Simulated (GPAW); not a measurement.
# SnAs (Fm-3m) in GPAW: convergence with grid spacing (A)

Aim: find how far grid spacing (A) must go before the results for SnAs settle, at PBE. This setting moves, with any that are tied to it; all else stays.

Program: GPAW 26.7.0. These are calculated values, not measurements. Logs are shortened: lines on timing, memory, paths and dates and some standing lists are left out, and cuts for length are marked. The log counts tension as positive stress, the text compression.

## 1. The structure

It takes space group Fm-3m (No. 225, cubic). Conventional cell: a = 5.681 Å, b = 5.681 Å, c = 5.681 Å, α = 90.00°, β = 90.00°, γ = 90.00°. Sn (site symmetry m-3m) is surrounded by 6 As at 2.84 Å. Around As (site symmetry m-3m) lie 6 Sn at 2.84 Å.

## 2. With grid spacing (A) 0.26

File run.py:

```python
from ase.dft.bandgap import bandgap
from ase.io import read, write
from gpaw import GPAW

atoms = read('SnAs.xyz')

calc = GPAW(mode='fd',
            h=0.26,
            xc='PBE',
            kpts={'size': (8, 8, 8), 'gamma': True},
            occupations={'name': 'fermi-dirac', 'width': 0.05},
            nbands=18,
            convergence={'density': 1e-05, 'energy': 1e-05},
            maxiter=100,
            txt='gpaw.txt')
atoms.calc = calc
energy = atoms.get_potential_energy()
forces = atoms.get_forces()
calc.write('gs.gpw')
write('result.traj', atoms)
print(f'Energy: {energy:.6f} eV')
print('Forces (eV/A):')
print(forces.round(4))
print('Fermi level:', round(calc.get_fermi_level(), 4), 'eV')
print(f'Gap: {bandgap(calc)[0]:.4f} eV, direct: {bandgap(calc, direct=True)[0]:.4f} eV')
```

File SnAs.xyz:

```xyz
2
Lattice="0.0000000000 2.8405000000 2.8405000000 2.8405000000 0.0000000000 2.8405000000 2.8405000000 2.8405000000 0.0000000000" Properties=species:S:1:pos:R:3 pbc="T T T"
Sn     0.0000000000      0.0000000000      0.0000000000
As     2.8405000000      2.8405000000      2.8405000000
```

Potentials or basis: GPAW PAW data sets (gpaw-data 1.2.1), fd.

Command:

```
OMP_NUM_THREADS=1 python run.py
```

It took 5 s on 1 thread of AMD EPYC 9R45 (Zen 5), shared host; peak memory 0.15 GiB.

Results:

* Free energy: -9.3434 eV
* Band gap on the k mesh: none (metal or under the smearing width)

## 3. With grid spacing (A) 0.23

run.py, as its differences from that of step 2:

```diff
@@ -7,3 +7,3 @@
 calc = GPAW(mode='fd',
-            h=0.26,
+            h=0.23,
             xc='PBE',
```

SnAs.xyz is that of step 2.

Potentials or basis: GPAW PAW data sets (gpaw-data 1.2.1), fd.

Command:

```
OMP_NUM_THREADS=1 python run.py
```

It took 10 s on 1 thread of AMD EPYC 9R45 (Zen 5), shared host; peak memory 0.19 GiB.

Results:

* Free energy: -8.8984 eV
* Band gap on the k mesh: none (metal or under the smearing width)

## 4. With grid spacing (A) 0.2

run.py, as its differences from that of step 3:

```diff
@@ -7,3 +7,3 @@
 calc = GPAW(mode='fd',
-            h=0.23,
+            h=0.2,
             xc='PBE',
```

SnAs.xyz is that of step 3.

Command:

```
OMP_NUM_THREADS=1 python run.py
```

Wall time 10 s (1 thread of AMD EPYC 9R45 (Zen 5), shared host); peak memory 0.19 GiB.

The run converged. Its results:

```
Free energy            : -8.8984 eV
Band gap on the k mesh : none (metal or under the smearing width)
```

## 5. With grid spacing (A) 0.18

run.py, as its differences from that of step 4:

```diff
@@ -7,3 +7,3 @@
 calc = GPAW(mode='fd',
-            h=0.2,
+            h=0.18,
             xc='PBE',
```

SnAs.xyz is that of step 4.

Command:

```
OMP_NUM_THREADS=1 python run.py
```

Wall time 19 s (1 thread of AMD EPYC 9R45 (Zen 5), shared host); peak memory 0.27 GiB.

It converged, with:

```
Free energy            : -8.8129 eV
Band gap on the k mesh : none (metal or under the smearing width)
```

## 6. With grid spacing (A) 0.16

run.py, as its differences from that of step 5:

```diff
@@ -7,3 +7,3 @@
 calc = GPAW(mode='fd',
-            h=0.18,
+            h=0.16,
             xc='PBE',
```

SnAs.xyz is that of step 5.

Potentials or basis: GPAW PAW data sets (gpaw-data 1.2.1), fd.

Command:

```
OMP_NUM_THREADS=1 python run.py
```

Wall time 19 s (1 thread of AMD EPYC 9R45 (Zen 5), shared host); peak memory 0.27 GiB.

It converged, with:

```yaml
Free_energy: -8.8129 eV
Band_gap_on_the_k_mesh: none (metal or under the smearing width)
```

## 7. With grid spacing (A) 0.14

run.py, as its differences from that of step 6:

```diff
@@ -7,3 +7,3 @@
 calc = GPAW(mode='fd',
-            h=0.16,
+            h=0.14,
             xc='PBE',
```

SnAs.xyz is that of step 6.

Command:

```
OMP_NUM_THREADS=1 python run.py
```

It took 32 s on 1 thread of AMD EPYC 9R45 (Zen 5), shared host; peak memory 0.38 GiB.

The run converged. Its results:

- Free energy: -8.7924 eV
- Band gap on the k mesh: none (metal or under the smearing width)

## 8. With grid spacing (A) 0.12

run.py, as its differences from that of step 7:

```diff
@@ -7,3 +7,3 @@
 calc = GPAW(mode='fd',
-            h=0.14,
+            h=0.12,
             xc='PBE',
```

SnAs.xyz is that of step 7.

Potentials or basis: GPAW PAW data sets (gpaw-data 1.2.1), fd.

Command:

```
OMP_NUM_THREADS=1 python run.py
```

gpaw.txt:

```text
__  _  _
 | _ |_)|_||  |
 |__||  | ||/\| - 26.7.0

Input parameters:
  mode=FD(),
  convergence={'density': 1e-05, 'energy': 1e-05},
  h=0.12,
  kpts=MonkhorstPack(size=(8, 8, 8), gamma=True),
  maxiter=100,
  nbands=18,
  occupations=Occupations(name='fermi-dirac', width=0.05),
  xc=XC(name='PBE')

Diagonalizing LCAO Hamiltonian
Converting LCAO to fd mode

                As

       Sn

Atoms  # Å, Bohr magnetons
|   | symbol |        x |        y |        z |    initial magnetic moments |
|---|--------|----------|----------|----------|-----------------------------|
| 0 |     Sn | 0.000000 | 0.000000 | 0.000000 | ( 0.0000,  0.0000,  0.0000) |
| 1 |     As | 2.840500 | 2.840500 | 2.840500 | ( 0.0000,  0.0000,  0.0000) |

Unit cell  # Å
| periodic |        x |        y |        z |  lengths |    angles |
|----------|----------|----------|----------|----------|-----------|
|      yes | 0.000000 | 2.840500 | 2.840500 | 4.017074 | 60.000000 |
|      yes | 2.840500 | 0.000000 | 2.840500 | 4.017074 | 60.000000 |
|      yes | 2.840500 | 2.840500 | 0.000000 | 4.017074 | 60.000000 |

Number of symmetries: 48
Symmetry operations  # r_c * U_cc + t_c -> r_c
|    | kind |            matrix            |
|----|------|------------------------------|
|  0 |  σ   |  1, 0, 0,  1, 0,-1,  1,-1, 0 |
|  1 |  C2  |  1, 0, 0,  1,-1, 0,  1, 0,-1 |
|  2 |  E   |  1, 0, 0,  0, 1, 0,  0, 0, 1 |
|  3 |  σ   |  1, 0, 0,  0, 0, 1,  0, 1, 0 |
|  4 |  C4  |  1, 0,-1,  1, 0, 0,  1,-1, 0 |
|  5 |  S6  |  1, 0,-1,  1,-1, 0,  1, 0, 0 |
|  6 |  σ   |  1, 0,-1,  0, 1,-1,  0, 0,-1 |
|  7 |  C3  |  1, 0,-1,  0, 0,-1,  0, 1,-1 |
|  8 |  S6  |  1,-1, 0,  1, 0, 0,  1, 0,-1 |
|  9 |  C4  |  1,-1, 0,  1, 0,-1,  1, 0, 0 |
| 10 |  C3  |  1,-1, 0,  0,-1, 1,  0,-1, 0 |
| 11 |  σ   |  1,-1, 0,  0,-1, 0,  0,-1, 1 |
| 12 |  σ   |  0, 1, 0,  1, 0, 0,  0, 0, 1 |
| 13 |  C4  |  0, 1, 0,  0, 1,-1, -1, 1, 0 |
| 14 |  C3  |  0, 1, 0,  0, 0, 1,  1, 0, 0 |
| 15 |  S6  |  0, 1, 0, -1, 1, 0,  0, 1,-1 |
| 16 |  C2  |  0, 1,-1,  1, 0,-1,  0, 0,-1 |
| 17 |  σ   |  0, 1,-1,  0, 1, 0, -1, 1, 0 |
| 18 |  S4  |  0, 1,-1,  0, 0,-1,  1, 0,-1 |
| 19 |  C4  |  0, 1,-1, -1, 1, 0,  0, 1, 0 |
| 20 |  C3  |  0, 0, 1,  1, 0, 0,  0, 1, 0 |
| 21 |  σ   |  0, 0, 1,  0, 1, 0,  1, 0, 0 |
| 22 |  S6  |  0, 0, 1,  0,-1, 1, -1, 0, 1 |
| 23 |  C4  |  0, 0, 1, -1, 0, 1,  0,-1, 1 |
| 24 |  S4  |  0, 0,-1,  1, 0,-1,  0, 1,-1 |
| 25 |  C3  |  0, 0,-1,  0, 1,-1,  1, 0,-1 |
| 26 |  C2  |  0, 0,-1,  0,-1, 0, -1, 0, 0 |
| 27 |  S6  |  0, 0,-1, -1, 0, 0,  0,-1, 0 |
| 28 |  S4  |  0,-1, 1,  1,-1, 0,  0,-1, 0 |
| 29 |  C4  |  0,-1, 1,  0, 0, 1, -1, 0, 1 |
| 30 |  C2  |  0,-1, 1,  0,-1, 0,  1,-1, 0 |
| 31 |  σ   |  0,-1, 1, -1, 0, 1,  0, 0, 1 |
| 32 |  C3  |  0,-1, 0,  1,-1, 0,  0,-1, 1 |
| 33 |  S6  |  0,-1, 0,  0, 0,-1, -1, 0, 0 |
| 34 |  S4  |  0,-1, 0,  0,-1, 1,  1,-1, 0 |
| 35 |  C2  |  0,-1, 0, -1, 0, 0,  0, 0,-1 |
| 36 |  C2  | -1, 1, 0,  0, 1, 0,  0, 1,-1 |
| 37 |  S6  | -1, 1, 0,  0, 1,-1,  0, 1, 0 |
| 38 |  S4  | -1, 1, 0, -1, 0, 1, -1, 0, 0 |
| 39 |  C3  | -1, 1, 0, -1, 0, 0, -1, 0, 1 |
| 40 |  S6  | -1, 0, 1,  0, 0, 1,  0,-1, 1 |
| 41 |  C2  | -1, 0, 1,  0,-1, 1,  0, 0, 1 |
| 42 |  C3  | -1, 0, 1, -1, 1, 0, -1, 0, 0 |
| 43 |  S4  | -1, 0, 1, -1, 0, 0, -1, 1, 0 |
| 44 |  C2  | -1, 0, 0,  0, 0,-1,  0,-1, 0 |
| 45 |  i   | -1, 0, 0,  0,-1, 0,  0, 0,-1 |
| 46 |  σ   | -1, 0, 0, -1, 1, 0, -1, 0, 1 |
| 47 |  C2  | -1, 0, 0, -1, 0, 1, -1, 1, 0 |

BZ-sampling:
  Number of BZ points: 512
  Number of IBZ points: 29

  Monkhorst-Pack size: [8, 8, 8]
  Monkhorst-Pack shift: [0.0625, 0.0625, 0.0625]

K-points  # in reciprocal-cell coordinates
|     |                                coordinates |     weight |
|-----|--------------------------------------------|------------|
|   0 | (  0.00000000,   0.00000000,   0.00000000) | 0.00195312 |
|   1 | (  0.12500000,   0.12500000,   0.00000000) | 0.01171875 |
|   2 | (  0.12500000,   0.12500000,   0.12500000) | 0.01562500 |
|   3 | (  0.25000000,   0.12500000,   0.12500000) | 0.02343750 |
|   4 | (  0.25000000,   0.25000000,   0.00000000) | 0.01171875 |
|   5 | (  0.25000000,   0.25000000,   0.12500000) | 0.04687500 |
|   6 | (  0.25000000,   0.25000000,   0.25000000) | 0.01562500 |
|   7 | (  0.37500000,   0.25000000,  -0.37500000) | 0.04687500 |
|   8 | (  0.37500000,   0.25000000,   0.12500000) | 0.04687500 |
|   9 | (  0.37500000,   0.25000000,   0.25000000) | 0.04687500 |
| ... |                                            |            |
|  28 | (  0.50000000,   0.50000000,   0.50000000) | 0.00781250 |

Uniform wave function grid shape: (np.int64(28), np.int64(28), np.int64(28))
Spin-components: 1 (collinear spins)
Bands:           18
Projectors:      11
Spin-degeneracy: 2
Datatype:        complex128

Parallelization:
  kpt:    1
  domain: 1
  band:   1

Density:
  Valence electrons: 19.0
  Components: 1
  Grid points: [28 28 28]
  Charge: 0.0  # |e|

Potential:
  Grid points: [28 28 28]

species:
  Sn:
    name:    Tin
    Z:       50.0
    valence: 14
    core:    36
    charge:  0.0  # [|e|]
    compensation charges:
      type: gauss
      rc: 0.38  # [Å]
      lmax: 2
    cutoffs:
      filter: 2.23  # [Å]
      core: 2.35  # [Å]
    projectors
    | kind |    occ | energy [eV] | rcut [Å] |
    |------|--------|-------------|----------|
    |   5s |  2.000 |     -10.538 |    1.201 |
    |   5p |  2.000 |      -3.696 |    1.270 |
    |   4d | 10.000 |     -25.845 |    1.185 |
    |    s |        |      16.674 |    1.201 |
    |    p |        |      23.515 |    1.270 |
    |    d |        |       1.367 |    1.185 |

    Using partial waves for Sn as LCAO basis

  As:
    name:    Arsenic
    Z:       33.0
    valence: 5
    core:    28
    charge:  0.0  # [|e|]
    compensation charges:
      type: gauss
      rc: 0.33  # [Å]
      lmax: 2
    cutoffs:
      filter: 1.87  # [Å]
      core: 2.96  # [Å]
    projectors
    | kind |    occ | energy [eV] | rcut [Å] |
    |------|--------|-------------|----------|
    |   4s |  2.000 |     -14.487 |    1.058 |
    |   4p |  3.000 |      -5.196 |    1.058 |
    |    s |        |      12.725 |    1.058 |
    |    p |        |      22.016 |    1.058 |
    |    d |        |       0.000 |    1.058 |

    Using partial waves for As as LCAO basis

Reference energy: -229513.666907  # eV

eigensolver:
  PPCG
  Converge bands: occupied
  niter=2

density mixing:
  MSR1-Mixer
  Pratt-step length: 0.05
  Maximum mixing coefficient: 0.75
  Old densities: 10
  SVD Regularization: 0.005
  Good broyden scale: 1.0
  Trust region scale: 1.0
  Backstep threshold: 4.0
  History deletion threshold: 6.0
  Fourier metric: weight=20.0, sigma=0.015

occupation numbers:
  Fermi-Dirac:
    width: 0.0500  # eV

FastPoissonSolver using
    Stencil: 12*3+1=37 point O(h^6) finite-difference Laplacian
    FFT axes: [np.int64(0), np.int64(1), np.int64(2)]
    FST axes: []

xc functional:
  name: PBE with 2 nearest neighbor stencil
interpolation: tri-quintic # 5. degree polynomial

convergence criteria:
[... 6 lines left out ...]
|iter     | |      energy | eigst |  dens |
|---------|-|-------------|-------|-------|
|iter:   1| |   -8.825092 | +0.61 |       |
|iter:   2| |   -8.836587 | -0.77 | -1.36 |
|iter:   3| |   -8.780166 | -1.35 | -1.40 |
|iter:   4| |   -8.780125 | -2.36 | -1.93 |
|iter:   5| |   -8.780604 | -3.28 | -2.42 |
|iter:   6| |   -8.780651 | -4.32 | -3.01 |
|iter:   7| |   -8.780652c| -5.30 | -3.95 |
|iter:   8| |   -8.780653c| -6.11 | -4.41 |
|iter:   9| |   -8.780653c| -6.87 | -5.16c|
|iter:  10| |   -8.780653c| -7.53c| -5.94c|

Converged in 10 steps
Energy contributions relative to reference atoms: (reference = -229513.666907)

Energy contributions:
  Kinetic:          18.504391
  Coulomb:         -16.739700
  Zero:             -0.028549
  External:          0.000000
  Xc:              -10.512046
  Entropy:          -0.009497
  Spinorbit:         0.000000
  ----------------------------
  Free energy:      -8.785402
  Extrapolated:     -8.780653

dipole moment: (-19.158821, -19.158821, -19.158821)  # |e|*Ang

Fermi level: 7.477
Eigenvalues  # (at kpt = [0.000, 0.000, 0.000])
| band index |      eig [eV] | occ [0-2] |
|------------|---------------|-----------|
|          0 |       -14.037 |     2.000 |
|        ... |               |           |
|          2 |       -14.025 |     2.000 |
|          3 |       -14.025 |     2.000 |
|          4 |       -14.025 |     2.000 |
|          5 |        -5.796 |     2.000 |
|          6 |         5.085 |     2.000 |
|          7 |         6.419 |     2.000 |
[... 8 lines left out ...]
|         16 |        16.024 |     0.000 |
|         17 |        16.583 |     0.000 |

No gap
No difference between direct/indirect transitions

Forces  # eV/Ang
|       x |        y |        z |
|---------|----------|----------|
| 0.00000 |  0.00000 | -0.00000 |  # Sn   0
| 0.00000 | -0.00000 | -0.00000 |  # As   1

# Writing to gs.gpw (mode='')
```

stdout:

```text
Energy: -8.780653 eV
Forces (eV/A):
[[ 0.  0. -0.]
 [ 0. -0. -0.]]
Fermi level: 7.4767 eV
Gap: 0.0000 eV, direct: 0.0000 eV
```

Run time: 49 s. Hardware: 1 thread of AMD EPYC 9R45 (Zen 5), shared host; peak memory 0.53 GiB.

Results:

| Item | Value |
| --- | --- |
| Free energy | -8.7854 eV |
| Band gap on the k mesh | none (metal or under the smearing width) |

## 9. The series at a glance

```
grid spacing (A)  energy less the tightest run, at zero smearing (meV/atom)  SCF cycles  CPU time (s)  peak memory (GiB)
            0.26                                                    -278.97           9             5               0.15
            0.23                                                     -56.52           9            10               0.19
             0.2                                                     -56.52           9            10               0.19
            0.18                                                     -13.77          10            19               0.27
            0.16                                                     -13.77          10            19               0.27
            0.14                                                      -3.48          10            32               0.38
            0.12                                                       0.00          10            49               0.53
```

Not settled before the last step: the energy (to 1 meV/atom). The tightest run that finished is the yardstick and may itself not be fully converged.

Caveats: the real-space grid adds noise to forces.
